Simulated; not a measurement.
# TiAs (P6_3/mmc): notebook

The runs below take TiAs through elastic constants, band structure, with PBE, revPBE, BLYP, r2SCAN.

Program: an electronic-structure code. These are calculated values, not measurements. Logs are shortened: lines on timing, memory, paths and dates and some standing lists are left out, and cuts for length are marked.

### Step 1. The crystal as given

Symmetry: P6_3/mmc, No. 194, hexagonal system. Conventional cell: a = 3.680 Å, b = 3.680 Å, c = 6.024 Å, α = 90.00°, β = 90.00°, γ = 120.00°. As (site symmetry -6m2) is surrounded by 6 Ti at 2.60 Å. Ti (site symmetry -3m) is surrounded by 6 As at 2.60 Å.

The cell is a database's computed one.

### Step 2. Elastic constants, PBE

File input.yaml:

```yaml
crystal:
  lattice:
    - [3.6801875022, 0.0, 0.0]
    - [-1.8400937511, 3.1871358676, 0.0]
    - [0.0, 0.0, 6.02366704]
  atoms:
    - { symbol: As, position: [0.3333333333, 0.6666666667, 0.25] }
    - { symbol: As, position: [0.6666666667, 0.3333333333, 0.75] }
    - { symbol: Ti, position: [0.0, 0.0, 0.0] }
    - { symbol: Ti, position: [0.0, 0.0, 0.5] }
hamiltonian:
  xc: pbe
  pseudopotentials: { kind: paw }
kpoints:
  mp_grid: { grid: [6, 6, 4] }
scf:
  occupations: { method: fermi_dirac, width: 0.05 }
output:
  forces: true
  stress: true
elastic:
  mode: relaxed_ion
  stencil: two_point
```

Potentials or basis: built-in PAW.

Command:

```
$ dft run input.yaml --threads 2 --pin off --max-ram 5632MiB --backend cpu --events-out ev --progress --plain --runs-dir out
```

The program printed:

```text
Warning: RAYON_NUM_THREADS=2 ignored (pool sized by the plan → 2); use --threads N
Engine: dft, x86_64-unknown-linux-gnu
Pseudopotentials: kind: paw
Pseudopotential: As, paw, valence charge 15, recommended cutoff 420 eV (normal), As.paw
Pseudopotential: Ti, paw, valence charge 12, recommended cutoff 420 eV (normal), Ti.paw
Functional definition: PBE
  parameter kappa = 0.804
  parameter beta = 0.06672455060314922
  exchange = pbe_x(kappa = kappa, mu = beta*pi^2/3)
  correlation = pbe_c(beta = beta)
Crystal: 4 atoms, lattice volume = 70.653 Å³
Basis set: ecut = 420 eV, 1389 PW (Γ), exchange–correlation on 50×50×90 points (8 copies of the dense FFT grid, shifted against one another)
Bands: 33, of which v1, the nominal top of the filled ones, is band 27 counted from 1 (26 counted from 0)
Symmetry: 24 space group operations
Space group: P63/mmc (ITA 194), of the structure as read, at distance tolerance 4.1e-5 Å
k-points: 21 of 144
Non-local potential: As, projectors of the file, l = 0: 2, l = 1: 2, l = 2: 3, l = 3: 1
Non-local potential: Ti, projectors of the file, l = 0: 3, l = 1: 2, l = 2: 3, l = 3: 1
PAW form: soft (Blöchl's): semilocal exchange-correlation on the pseudo side does not see the compensation charge
PAW one-centre angular grid: As, 590 points (default); XC on 64 Gauss nodes
PAW one-centre angular grid: Ti, 590 points (default); XC on 64 Gauss nodes
Initial density: superposition of atomic densities (neutral atoms: chi_scale 0, normalization atom), corrected by the library's trained network
Initial wavefunctions: pseudopotential atomic-orbital guess
Functional: x = pbe(κ = 0.804, μ = 0.2195149727645171), c = pbe(β = 0.06672455060314922)
SCF iter   1: F=—  HF=-14715.284213 eV  |F-HF|=—  |Δ(HF+E_count)|=         —  Δρ=2.35e-3  dr2=2.59e-3  ethr=1.77e-3  ⟨swp⟩=5.6  Hψ=2486  notcnv=0
preconditioner: auto → Kerker (q_TF=auto, 2.609 Å⁻¹)  [metal: Δε(μ)=0.118 eV  Ē_g=5.927 eV  σ=0.050 eV  W_gap=0.47  n_scr=22 (ndim 8)  ℏωp=18.7 eV  f_vac=0.000  D(μ)=3.37/eV (n_scr^D=34)]
SCF iter   2: F=—  HF=-14715.283550 eV  |F-HF|=—  |Δ(HF+E_count)|=   6.63e-4  Δρ=1.31e-3  dr2=8.90e-4  ethr=4.80e-6  ⟨swp⟩=2.5  Hψ=1349  notcnv=0
SCF iter   3: F=—  HF=-14715.283679 eV  |F-HF|=—  |Δ(HF+E_count)|=   1.29e-4  Δρ=3.31e-4  dr2=9.75e-5  ethr=1.65e-6  ⟨swp⟩=2.0  Hψ=1217  notcnv=0
SCF iter   4: F=—  HF=-14715.283608 eV  |F-HF|=—  |Δ(HF+E_count)|=   7.08e-5  Δρ=1.59e-4  dr2=2.36e-5  ethr=1.81e-7  ⟨swp⟩=2.0  Hψ=1204  notcnv=0
SCF iter   5: F=—  HF=-14715.283625 eV  |F-HF|=—  |Δ(HF+E_count)|=   1.63e-5  Δρ=5.06e-5  dr2=1.61e-6  ethr=4.37e-8  ⟨swp⟩=2.9  Hψ=1093  notcnv=0
SCF iter   6: F=—  HF=-14715.283624 eV  |F-HF|=—  |Δ(HF+E_count)|=   6.05e-7  Δρ=1.21e-5  dr2=7.66e-8  ethr=2.98e-9  ⟨swp⟩=2.0  Hψ=1217  notcnv=0
SCF iter   7: F=—  HF=-14715.283624 eV  |F-HF|=—  |Δ(HF+E_count)|=   3.81e-8  Δρ=2.83e-6  dr2=3.90e-9  ethr=1.42e-10  ⟨swp⟩=2.0  Hψ=1218  notcnv=0
SCF iter   8: F=—  HF=-14715.283624 eV  |F-HF|=—  |Δ(HF+E_count)|=  2.07e-10  Δρ=4.40e-7  dr2=8.33e-11  ethr=7.23e-12  ⟨swp⟩=2.0  Hψ=1217  notcnv=0
SCF iter   9: F=—  HF=-14715.283624 eV  |F-HF|=—  |Δ(HF+E_count)|=  4.55e-11  Δρ=8.76e-8  dr2=4.30e-12  ethr=1.54e-13 (applied; sched 1.00e-12)  ⟨swp⟩=2.0  Hψ=1221  notcnv=0
SCF iter  10: F=—  HF=-14715.283624 eV  |F-HF|=—  |Δ(HF+E_count)|=  5.46e-12  Δρ=2.07e-8  dr2=3.59e-13  ethr=7.96e-15 (applied; sched 1.00e-12)  ⟨swp⟩=2.0  Hψ=871  notcnv=0
SCF iter  11: F=-14715.283624 eV  HF=-14715.283624 eV  |F-HF|=0.00e0  |Δ(HF+E_count)|=  3.64e-12  Δρ=7.50e-9  dr2=5.97e-14  ethr=1.00e-12  ⟨swp⟩=4.0  Hψ=2052  notcnv=0
SCF 1 converged in 11 iterations: F = -14715.283624 eV  dr2 = 5.97e-14
Crystal: 4 atoms, lattice volume = 70.512 Å³
Basis set: ecut = 420 eV, 1381 PW (Γ), exchange–correlation on 50×50×90 points (8 copies of the dense FFT grid, shifted against one another)
Symmetry: 8 space group operations
k-points: 39 of 144
Initial density: handed on by an earlier stage of this run
Initial wavefunctions: pseudopotential atomic-orbital guess (no wavefunctions were taken with the density)
iter 1 solved again at ethr=1.81e-5 eV; its pass at ethr=3.10e-3 eV (dr2=9.79e-3 eV) is discarded
SCF iter   1: F=—  HF=-14715.286340 eV  |F-HF|=—  |Δ(HF+E_count)|=         —  Δρ=5.07e-3  dr2=9.93e-3  ethr=1.81e-5  ⟨swp⟩=2.0  Hψ=6102  notcnv=0
preconditioner: auto → Kerker (q_TF=auto, 2.610 Å⁻¹)  [metal: Δε(μ)=0.106 eV  Ē_g=5.971 eV  σ=0.050 eV  W_gap=0.41  n_scr=22 (ndim 8)  ℏωp=18.8 eV  f_vac=0.000  D(μ)=3.33/eV (n_scr^D=34)]
SCF iter   2: F=—  HF=-14715.283744 eV  |F-HF|=—  |Δ(HF+E_count)|=   2.60e-3  Δρ=2.34e-3  dr2=1.92e-3  ethr=1.81e-5  ⟨swp⟩=2.0  Hψ=1701  notcnv=0
SCF iter   3: F=—  HF=-14715.283122 eV  |F-HF|=—  |Δ(HF+E_count)|=   6.22e-4  Δρ=4.82e-4  dr2=1.42e-4  ethr=3.55e-6  ⟨swp⟩=2.2  Hψ=1792  notcnv=0
[... 243 lines left out ...]
iter 11 did not close the SCF: its close was put off for the readings that it lacked (scf_convergence_deferred on its scf_iter line)
SCF iter  11: F=-14715.283522 eV  HF=-14715.283522 eV  |F-HF|=0.00e0  |Δ(HF+E_count)|=  3.64e-12  Δρ=1.76e-10  dr2=3.28e-17  ethr=1.85e-16 (applied; sched 1.00e-12)  ⟨swp⟩=1.0  Hψ=1551  notcnv=0
iter 12 did not close the SCF: its close was put off for the readings that it lacked (scf_convergence_deferred on its scf_iter line)
SCF iter  12: F=-14715.283522 eV  HF=-14715.283522 eV  |F-HF|=1.82e-12  |Δ(HF+E_count)|=  3.64e-12  Δρ=4.77e-11  dr2=1.49e-18  ethr=1.85e-16 (applied; sched 1.00e-12)  ⟨swp⟩=1.0  Hψ=1551  notcnv=0
SCF iter  13: F=-14715.283522 eV  HF=-14715.283522 eV  |F-HF|=1.82e-12  |Δ(HF+E_count)|=  3.64e-12  Δρ=1.74e-11  dr2=2.89e-19  ethr=1.00e-12  ⟨swp⟩=1.0  Hψ=3290  notcnv=0
SCF 17 converged in 13 iterations: F = -14715.283522 eV  dr2 = 2.89e-19
SCF converged after 11 iterations
Free energy (F): -14715.283624 eV
Harris-Foulkes:  -14715.283624 eV  (|F-HF|=0.00e0)
Internal energy: -14715.257915 eV  (E = F + TS)
E sigma→0 (E₀):  -14715.270770 eV
Entropy (-TS):   -0.025709 eV (-6.427 meV/atom)
Fermi energy:    13.299867 eV
--- Per-component energies (eV) ---
  E_band       = -704.279944
  E_kinetic    = 754.751215
  E_local      = -4720.012559  (includes V_loc(G=0)·N_el)
  E_nonlocal   = -1324.535572
  E_hartree    = 2435.345572
  E_xc         = -356.146236
  E_vxc        = -406.331609  (∫ρ·V_xc dr)
  E_paw        = -5766.457871  (= ΣΔE_a)
  E_vpaw       = 121.157162  (= ΣTr[D̂ρ^β])
  E_aug_tail   = 0.000264  (compensation charges beyond the density's cutoff)
  E_ewald      = -5738.202728
  E_smearing   = -0.025709  (= −TS)
  E_closure    = 0.000000  (closes the sum)
  Σ components = -14715.283624   (vs F -14715.283624, Δ=0.00e0)
--- Forces (eV/Å), atoms counted from 1 ---
  atom   1  As    -0.00000000    -0.00000000     0.00000000
  atom   2  As    -0.00000000     0.00000000     0.00000000
  atom   3  Ti     0.00000000    -0.00000000    -0.00000000
  atom   4  Ti    -0.00000000     0.00000000     0.00000000
  max |Σ_I F_I| component: 9.25e-18 eV/Å
--- Stress (GPa, compression-positive) ---
        0.413756       0.000000       0.000000
        0.000000       0.413756       0.000000
        0.000000       0.000000       2.180939
  P = ⅓ Tr σ = 1.0028 GPa (10.028 kbar)
--- Band table (eV; the first three rows and the last of 21) ---
  k-point 0: bands = ["-44.0117", "-43.9836", "-22.0504", "-22.0504", "-22.0423", "-22.0423", "-22.0325", "-22.0325", "-22.0306", "-22.0294", "-22.0211", "-22.0211", "-20.3210", "-20.3210", "-20.2910", "-20.2910", "-20.2906", "-20.0138", "0.5175", "2.6141", "7.3537", "10.4466", "10.4466", "11.9719", "13.1231", "13.1231", "13.2610", "13.2610", "14.0974", "14.1390", "14.1390", "14.8379", "14.8379"]
  k-point 1: bands = ["-44.0076", "-43.9877", "-22.0500", "-22.0500", "-22.0450", "-22.0450", "-22.0304", "-22.0296", "-22.0293", "-22.0293", "-22.0219", "-22.0219", "-20.3167", "-20.3167", "-20.2954", "-20.2954", "-20.2508", "-20.0551", "0.7368", "2.1565", "8.1394", "10.6702", "10.6702", "11.5017", "12.3374", "12.3374", "13.2866", "13.2866", "13.7915", "14.2092", "14.2092", "15.5191", "15.6255"]
  k-point 2: bands = ["-43.9977", "-43.9977", "-22.0484", "-22.0484", "-22.0484", "-22.0484", "-22.0299", "-22.0299", "-22.0247", "-22.0247", "-22.0247", "-22.0247", "-20.3060", "-20.3060", "-20.3060", "-20.3060", "-20.1537", "-20.1537", "1.3469", "1.3469", "9.8552", "9.8552", "11.3231", "11.3231", "11.3231", "11.3231", "13.7210", "13.7210", "13.7210", "13.7210", "14.3429", "14.3429", "17.0722"]
  k-point 20: bands = ["-43.9929", "-43.9929", "-22.0539", "-22.0539", "-22.0474", "-22.0474", "-22.0261", "-22.0261", "-22.0222", "-22.0222", "-22.0195", "-22.0195", "-20.3584", "-20.3584", "-20.3477", "-20.3477", "-20.1288", "-20.1288", "2.7026", "2.7026", "8.6356", "8.6356", "9.4863", "9.4863", "10.6458", "10.6458", "13.5729", "13.5729", "14.2745", "14.2745", "15.1127", "15.1127", "15.1771"]
--- Elastic constants: 3 strain directions × 2 members + reference (group order 24) ---
  dense FFT box of the reference and of every strained cell: 25×25×45
  strains applied: 11, 33, 23; error gains: componentwise 1.00 (the most a stress slope's error grows in a printed constant), spectral 1.41 (1 for all six strains in a standard setting)
  C = ∂σ_k/∂η_j (tension-positive GPa; Voigt order 11 22 33 23 13 12):
       173.768     70.496     97.471      0.000      0.000      0.000
        70.496    173.768     97.471      0.000      0.000      0.000
        99.190     99.190    218.722      0.000      0.000      0.000
         0.000      0.000      0.000    114.144      0.000      0.000
         0.000      0.000      0.000      0.000    114.144      0.000
         0.000     -0.000      0.000      0.000      0.000     51.636
  reference stress σ⁰ (GPa):     -0.414     -0.414     -2.181     -0.000     -0.000     -0.000
  C* (energy form; C + prestress term) asymmetry max|C*_kj − C*_jk| = 4.834e-2 GPa — a small one proves nothing (zero by symmetry where the batch's group is 432, −43m or m−3m); a large one is finite-difference/SCF noise where every solve meets its electron count
  moduli (Voigt/Reuss/Hill, GPa): K = 122.29/118.20/120.24   G = 75.92/64.29/70.10   E = 176.09   ν = 0.256
  mechanically stable: yes (min eigenvalue of sym C = 51.64 GPa)
  the stresses are not corrected for the forces that the relaxations left standing (`elastic.f_tol`)
  strain η (Voigt 11):  stress-route row diagonal C_11 = 173.77 GPa, energy-path curvature d²(F+E_count+ΔE)/dδ²/Ω₀ = 173.83 GPa
         δ    σ_11 (GPa)             F (eV)   n_scf  n_hpsi   n_pw
    -2.000e-3      -0.7627      -14715.2831088      11   21975   1402   relax 3 steps, max|allowed force component| 2.21e-6 eV/Å
     2.000e-3      -0.0676      -14715.2838326      12   23227   1404   relax 3 steps, max|allowed force component| 1.79e-7 eV/Å
  strain η (Voigt 33):  stress-route row diagonal C_33 = 218.72 GPa, energy-path curvature d²(F+E_count+ΔE)/dδ²/Ω₀ = 218.67 GPa
         δ    σ_33 (GPa)             F (eV)   n_scf  n_hpsi   n_pw
    -2.000e-3      -2.6214      -14715.2815018      10   13774   1398   relax 0 steps, max|allowed force component| 1.10e-17 eV/Å
     2.000e-3      -1.7465      -14715.2853492       7   10120   1404   relax 0 steps, max|allowed force component| 7.81e-18 eV/Å
  strain η (Voigt 23):  stress-route row diagonal C_44 = 114.14 GPa, energy-path curvature d²(F+E_count+ΔE)/dδ²/Ω₀ = 114.85 GPa
         δ    σ_23 (GPa)             F (eV)   n_scf  n_hpsi   n_pw
    -2.000e-3      -0.2283      -14715.2835215      13   29349   1402   relax 2 steps, max|allowed force component| 7.71e-6 eV/Å
     2.000e-3       0.2283      -14715.2835215      13   29335   1402   relax 2 steps, max|allowed force component| 7.71e-6 eV/Å
```

Wall time 92 s (2 threads of Intel Xeon at 2.50GHz (Skylake/Cascade Lake), shared host); peak memory 0.47 GiB.

Results:

| Item | Value |
| --- | --- |
| Free energy | -14715.2836 eV |
| Pressure | 1.0 GPa |
| Band gap on the k mesh | none (metal or under the smearing width) |
| Voigt bulk modulus | 122 GPa |

Stress tensor (GPa, compression positive):
```
0.41 0.00 0.00
0.00 0.41 0.00
0.00 0.00 2.18
```

Levels at points of the mesh, in eV from the Fermi level:
```tsv
k point	band 25	band 26	band 27	band 28	band 29	band 30
(0.00, 0.00, 0.00)	-0.18	-0.18	-0.04	-0.04	0.80	0.84
(0.00, 0.00, -0.50)	-1.98	-1.98	0.42	0.42	0.42	0.42
(0.00, -0.50, 0.00)	-2.89	-1.50	-1.41	0.61	1.05	1.09
(0.00, -0.50, -0.50)	-2.30	-2.30	-0.28	-0.28	1.24	1.24
```

Elastic tensor in Voigt notation (GPa, in the Cartesian axes of the cell as first typed):
```
174  70  97   0   0   0
 70 174  97   0   0   0
 99  99 219   0   0   0
  0   0   0 114   0   0
  0   0   0   0 114   0
  0   0   0   0   0  52
```

Caveat: elastic constants of metals need much finer meshes, so these are rough.

### Step 3. Band structure, revPBE

input.yaml: that of step 2 with these lines changed.

```diff
@@ -11,8 +11,15 @@
 hamiltonian:
-  xc: pbe
+  xc: revpbe
   pseudopotentials: { kind: paw }
 kpoints:
-  mp_grid: { grid: [6, 6, 4] }
+  mp_grid: { grid: [8, 8, 5] }
+  band_path:
+    path:
+      - [[0.0, 0.0, 0.0], [0.5, 0.0, 0.0], [0.3333333333, 0.3333333333, 0.0], [0.0, 0.0, 0.0], [0.0, 0.0, 0.5], [0.5, 0.0, 0.5], [0.3333333333, 0.3333333333, 0.5], [0.0, 0.0, 0.5]]
+      - [[0.5, 0.0, 0.5], [0.5, 0.0, 0.0]]
+      - [[0.3333333333, 0.3333333333, 0.0], [0.3333333333, 0.3333333333, 0.5]]
+    npoints: 14
 scf:
   occupations: { method: fermi_dirac, width: 0.05 }
+  n_extra_bands: 10
 output:
@@ -20,4 +27,3 @@
   stress: true
-elastic:
-  mode: relaxed_ion
-  stencil: two_point
+  eigenvalues: true
+  fatbands: true
```

Potentials or basis: built-in PAW.

Command:

```
$ dft run input.yaml --threads 2 --pin off --max-ram 5632MiB --backend cpu --events-out ev --progress --plain --runs-dir out
```

It took 13 s on 2 threads of Intel Xeon at 2.50GHz (Skylake/Cascade Lake), shared host; peak memory 0.46 GiB.

The run converged. Its results:

```
Free energy            : -14729.7520 eV
Pressure               : 3.1 GPa
Band gap on the k mesh : none (metal or under the smearing width)
```

Stress tensor (GPa, compression positive):
```
2.44 0.00 0.00
0.00 2.44 0.00
0.00 0.00 4.44
```

Levels at the corners of the path, in eV from the Fermi level:
```tsv
point	band 25	band 26	band 27	band 28	band 29	band 30
Γ	-0.21	-0.21	-0.08	-0.08	0.74	0.78
M	-2.94	-1.54	-1.47	0.57	1.01	1.07
K	-3.16	-2.35	0.27	0.87	0.87	0.99
Γ	-0.21	-0.21	-0.08	-0.08	0.74	0.78
A	-2.03	-2.03	0.39	0.39	0.39	0.39
L	-2.35	-2.35	-0.33	-0.33	1.21	1.21
H	-2.71	-2.71	0.24	0.24	0.93	0.93
A	-2.03	-2.03	0.39	0.39	0.39	0.39
L	-2.35	-2.35	-0.33	-0.33	1.21	1.21
M	-2.94	-1.54	-1.47	0.57	1.01	1.07
K	-3.16	-2.35	0.27	0.87	0.87	0.99
H	-2.71	-2.71	0.24	0.24	0.93	0.93
```

Caveat: the PAW data sets come from PBE, with cores solved anew for the run's functional, which leaves a small shift of forces and pressure.

### Step 4. Band structure, BLYP

input.yaml: that of step 3 with these lines changed.

```diff
@@ -11,3 +11,3 @@
 hamiltonian:
-  xc: revpbe
+  xc: blyp
   pseudopotentials: { kind: paw }
@@ -28,2 +28,2 @@
   eigenvalues: true
-  fatbands: true
+  fatbands: false
```

Potentials or basis: built-in PAW.

Command:

```
$ dft run input.yaml --threads 2 --pin off --max-ram 5632MiB --backend cpu --events-out ev --progress --plain --runs-dir out
```

The program printed:

```text
Warning: RAYON_NUM_THREADS=2 ignored (pool sized by the plan → 2); use --threads N
scf.n_extra_bands = 10 over 27 filled bands (N_el = 54.0): the run solves 37 bands
[... 2 set-up lines as earlier in the session ...]
[... 69 lines left out ...]
        0.000000       6.420416       0.000000
        0.000000       0.000000       7.103887
  P = ⅓ Tr σ = 6.6482 GPa (66.482 kbar)
--- Band table (eV; the first three rows and the last of 30) ---
  k-point 0: bands = ["-43.4942", "-43.4661", "-21.5809", "-21.5809", "-21.5725", "-21.5725", "-21.5646", "-21.5646", "-21.5609", "-21.5597", "-21.5529", "-21.5529", "-19.8767", "-19.8767", "-19.8590", "-19.8468", "-19.8468", "-19.5849", "0.9616", "2.9781", "7.9233", "10.8698", "10.8698", "12.4475", "13.5832", "13.5832", "13.6891", "13.6891", "14.4723", "14.5218", "14.5218", "15.2244", "15.2244", "16.7478", "18.3509", "18.9336", "18.9336"]
  k-point 1: bands = ["-43.4916", "-43.4688", "-21.5807", "-21.5807", "-21.5747", "-21.5747", "-21.5621", "-21.5621", "-21.5608", "-21.5598", "-21.5534", "-21.5534", "-19.8738", "-19.8738", "-19.8496", "-19.8496", "-19.8333", "-19.6116", "1.0994", "2.6860", "8.4244", "11.0127", "11.0127", "12.1769", "12.9856", "12.9856", "13.6858", "13.6858", "14.2237", "14.6799", "14.6799", "15.7294", "15.7294", "16.1633", "18.6739", "18.6739", "18.8805"]
  k-point 2: bands = ["-43.4845", "-43.4759", "-21.5798", "-21.5798", "-21.5778", "-21.5778", "-21.5604", "-21.5600", "-21.5581", "-21.5581", "-21.5551", "-21.5551", "-19.8664", "-19.8664", "-19.8571", "-19.8571", "-19.7656", "-19.6810", "1.4938", "2.0772", "9.6323", "11.0784", "11.4343", "11.4343", "12.1111", "12.1111", "13.9712", "13.9712", "14.3626", "14.3626", "14.4191", "15.1983", "16.8658", "16.8658", "17.9353", "17.9353", "19.8329"]
  k-point 29: bands = ["-43.4797", "-43.4713", "-21.5849", "-21.5834", "-21.5784", "-21.5771", "-21.5568", "-21.5565", "-21.5557", "-21.5528", "-21.5515", "-21.5510", "-19.9256", "-19.9129", "-19.9023", "-19.8892", "-19.7393", "-19.6578", "3.0158", "3.0177", "8.9839", "9.1728", "10.0424", "10.5561", "11.0636", "11.0729", "13.9320", "14.0570", "14.6162", "14.9735", "15.1314", "15.3649", "15.5817", "15.9963", "18.0717", "18.2923", "20.0950"]
```

bands.tsv:

```text
# k_distance	band_0	band_1	band_2	band_3	band_4	band_5	band_6	band_7	band_8	band_9	band_10	band_11	band_12	band_13	band_14	band_15	band_16	band_17	band_18	band_19	band_20	band_21	band_22	band_23	band_24	band_25	band_26	band_27	band_28	band_29	band_30	band_31	band_32	band_33	band_34	band_35	band_36
[... 149 lines left out ...]
6.950646	-57.274274	-57.274274	-35.383236	-35.383236	-35.376822	-35.376822	-35.355193	-35.355193	-35.352843	-35.352843	-35.350201	-35.350201	-33.712746	-33.712746	-33.701779	-33.701779	-33.497128	-33.497128	-10.753857	-10.753857	-4.570772	-4.570772	-3.778202	-3.778202	-2.730309	-2.730309	0.252500	0.252500	0.880389	0.880389	1.682131	1.682131	1.767228	1.767228	4.691185	4.691185	6.405735
```

Wall time 10 s (2 threads of Intel Xeon at 2.50GHz (Skylake/Cascade Lake), shared host); peak memory 0.45 GiB.

Results:

```
Free energy            : -14748.7114 eV
Pressure               : 6.6 GPa
Band gap on the k mesh : none (metal or under the smearing width)
```

Levels at the corners of the path, in eV from the Fermi level:
```tsv
point	band 24	band 25	band 26	band 27	band 28	band 29	band 30	band 31
Γ	-1.35	-0.22	-0.22	-0.11	-0.11	0.67	0.72	0.72
M	-2.97	-2.95	-1.47	-1.44	0.55	0.93	0.99	1.22
K	-3.11	-3.11	-2.27	0.22	0.81	0.81	0.96	0.96
Γ	-1.35	-0.22	-0.22	-0.11	-0.11	0.67	0.72	0.72
A	-2.06	-2.06	-2.06	0.36	0.36	0.36	0.36	0.96
L	-2.59	-2.35	-2.35	-0.28	-0.28	1.13	1.13	1.46
H	-3.78	-2.73	-2.73	0.25	0.25	0.88	0.88	1.68
A	-2.06	-2.06	-2.06	0.36	0.36	0.36	0.36	0.96
L	-2.59	-2.35	-2.35	-0.28	-0.28	1.13	1.13	1.46
M	-2.97	-2.95	-1.47	-1.44	0.55	0.93	0.99	1.22
K	-3.11	-3.11	-2.27	0.22	0.81	0.81	0.96	0.96
H	-3.78	-2.73	-2.73	0.25	0.25	0.88	0.88	1.68
```

Caveat: the PAW data sets come from PBE, with cores solved anew for the run's functional, which leaves a small shift of forces and pressure.

(Continued in part 2 of 2.)
